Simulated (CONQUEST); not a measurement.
Crystal: CdTe.

```
Te Cd
1.0
     4.53255    0.00000    0.00000
     0.00000    4.53255    0.00000
     0.00000    0.00000    6.41000
Te Cd
2 2
Direct
  0.49310 0.00097 0.74204
  0.99310 0.50097 0.24204
  0.49575 0.50158 0.50336
  0.99575 0.00158 0.00336
```

The cell isn't the ideal one: atoms moved at random, drawn with an rms of 0.05 Å.

Base run:

| Quantity | Value |
| --- | --- |
| Program | CONQUEST 1.3 |
| Functional | PBE |
| Potentials or basis | PseudoDojo NC PBE, DZP, multi-site functions of range 10 bohr, grid cutoff 120 Ha |
| k mesh | 6 × 6 × 4 |
| Occupations | fermi-dirac, width 0.05 eV |
| Spin | no spin polarisation |

Its results: band gap on the k mesh 0.98 eV; pressure 5.4 GPa; largest force 0.422 eV/Å.

Problem. After a change of settings the same cell gave: band gap on the k mesh 0.50 eV; pressure 5.3 GPa; largest force 0.529 eV/Å. Which change was it?
A. potentials or basis from PseudoDojo NC PBE, DZP, multi-site functions of range 10 bohr, grid cutoff 120 Ha to PseudoDojo NC PBE, DZP, grid cutoff 150 Ha
B. potentials or basis from PseudoDojo NC PBE, DZP, multi-site functions of range 10 bohr, grid cutoff 120 Ha to PseudoDojo NC PBE, DZP, grid cutoff 120 Ha
C. potentials or basis from PseudoDojo NC PBE, DZP, multi-site functions of range 10 bohr, grid cutoff 120 Ha to PseudoDojo NC PBE, DZP, multi-site functions of range 5 bohr, grid cutoff 120 Ha
D. potentials or basis from PseudoDojo NC PBE, DZP, multi-site functions of range 10 bohr, grid cutoff 120 Ha to PseudoDojo NC PBE, DZP, grid cutoff 300 Ha

Solution. C.

Caveats: multi-site functions contract the basis, which raises the energy a little and makes forces and stress less exact; spin-orbit coupling is left out, which moves the levels of the heavy elements; the basis of atomic orbitals isn't converged, which shifts pressures, moduli and gaps.

Cost: 13 timed runs behind this (PBE single point) took 16 s to 1.8 min of wall time each (median 57 s), on one thread of various Intel Xeon processors. Launch command: `Conquest`. The hosts were shared, so the times are rough.
